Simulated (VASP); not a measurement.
# LiMnAs under changes of volume

One of the cells (19.090 Å³/atom); the others are scaled copies at fixed shape and fractional positions:

```
As Mn Li
1.0
     4.29123    0.00000    0.00000
     0.00000    4.29123    0.00000
     0.00000    0.00000    6.21992
As Mn Li
2 2 2
Direct
  0.50000 0.00000 0.24200
  0.00000 0.50000 0.75800
  0.50000 0.50000 0.00000
  0.00000 0.00000 0.00000
  0.50000 0.50000 0.50000
  0.00000 0.00000 0.50000
```

| Property | Result |
| --- | --- |
| Program | VASP 6.6.1 |
| Functional | PBEsol |
| Potentials or basis | VASP PAW PBE potentials, release 64 (As, Mn_pv, Li_sv) |
| Cutoff | 520 eV |
| k mesh | 6 × 6 × 5 |
| Occupations | fermi-dirac, width 0.05 eV |
| Spin | collinear spin, ferromagnetic start |
| Starting moments | [0.0, 0.0, 4.0, 4.0, 0.0, 0.0] μB |

| volume (Å³/atom) | energy over the lowest point (meV/atom) | moment (μB per cell) | largest force (eV/Å) |
| --- | --- | --- | --- |
| 17.592 | 0.00 | 7.50 | 0.824 |
| 17.967 | 8.38 | 7.73 | 0.823 |
| 18.341 | 18.14 | 7.97 | 0.812 |
| 19.090 | ? | ? | ? |
| 19.464 | 51.48 | 8.57 | 0.784 |
| 19.838 | 64.79 | 8.71 | 0.782 |

Task: What does the run at 19.090 Å³/atom give?

Result: Energy over the lowest point 39.42 meV/atom; moment 8.43 μB per cell; largest force 0.779 eV/Å.

Worked out: A Birch-Murnaghan fit of order 3 (a polynomial in V^(-2/3)) to the other rows has no minimum within the range. It gives 39.40 meV/atom at 19.090 Å³/atom, against the run's 39.42. A parabola through the other rows of the moment, of slope 0.499 μB per Å³/atom there, gives 8.38 μB, against the run's 8.43.

Energies are extrapolated to zero smearing.

Caveats: the cutoff is under 1.25 times the usual one of these potentials, so pressure, stress and relaxed cells hold a basis-set (Pulay) error; the PAW data sets were made with another functional, which shifts forces and pressure a little; only a ferromagnetic start was run, and an antiferromagnetic order may lie lower in energy.

Run times: 6 timed runs behind this (PBEsol equation of state; inputs of 6 atoms) took 2.7 to 3.3 min of wall time each (median 2.9 min), on 2 MPI ranks of AMD EPYC 7R43 (Zen 3). Launch command: `mpirun -np 2 vasp_std > vasp.out`. The hosts were shared with other jobs, which can slow a run.
